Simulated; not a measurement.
Runs of the program on ScGa3. The structure is cubic, space group Pm-3m (No. 221). Conventional cell: a = 4.095 Å, b = 4.095 Å, c = 4.095 Å, α = 90.00°, β = 90.00°, γ = 90.00°. Ga (site symmetry 4/mmm) has 8 Ga at 2.90 Å and 4 Sc at 2.90 Å as nearest neighbours. Around Sc (site symmetry m-3m) lie 12 Ga at 2.90 Å.

| level | cutoff (eV) | gap on the mesh (eV) | pressure (GPa) | relaxed volume (Å³/atom) |
| --- | --- | --- | --- | --- |
| revPBE | 420 | none | 0.0 | 18.01 |
| r2SCAN | 500 | none | 0.0 | (a) |
| BLYP | 420 | none | 0.0 | 18.88 |
| LDA | 420 | none | 0.0 | 15.91 |
| RPBE | 420 | none | 0.0 | (b) |
| PBEsol | 420 | none | 0.0 | 16.54 |

Alike in all rows: task relaxation of cell and atoms; potentials or basis built-in PAW; no spin polarisation; cell relaxed; k mesh 7 × 7 × 7; smearing fermi-dirac 0.05 eV.

Fill in the values left out.

(a) 16.87; (b) 18.19.

Caveats: the plane-wave basis is chosen anew once the cell has moved, so the energies of steps on either side of that aren't comparable; the PAW data sets come from PBE, with cores solved anew for the run's functional, which leaves a small shift of forces and pressure.

A k mesh can miss the band edges, and the runs leave out spin-orbit coupling on Ga.

A gap of «none» marks a metal or a gap under the smearing width.

Runs at the PBE level aren't shown here.

Wall time of the runs with 4 atoms in the input: RPBE cell relaxation, 3.3 s; PBEsol cell relaxation, 3.3 s; LDA cell relaxation, 3.4 s; revPBE cell relaxation, 3.5 s; BLYP cell relaxation, 3.9 s; r2SCAN cell relaxation, 5.8 s. They ran on 2 threads of AMD EPYC 9R45 (Zen 5). Each time covers all that its run computed. The hosts were shared with other jobs. The program was a development build.
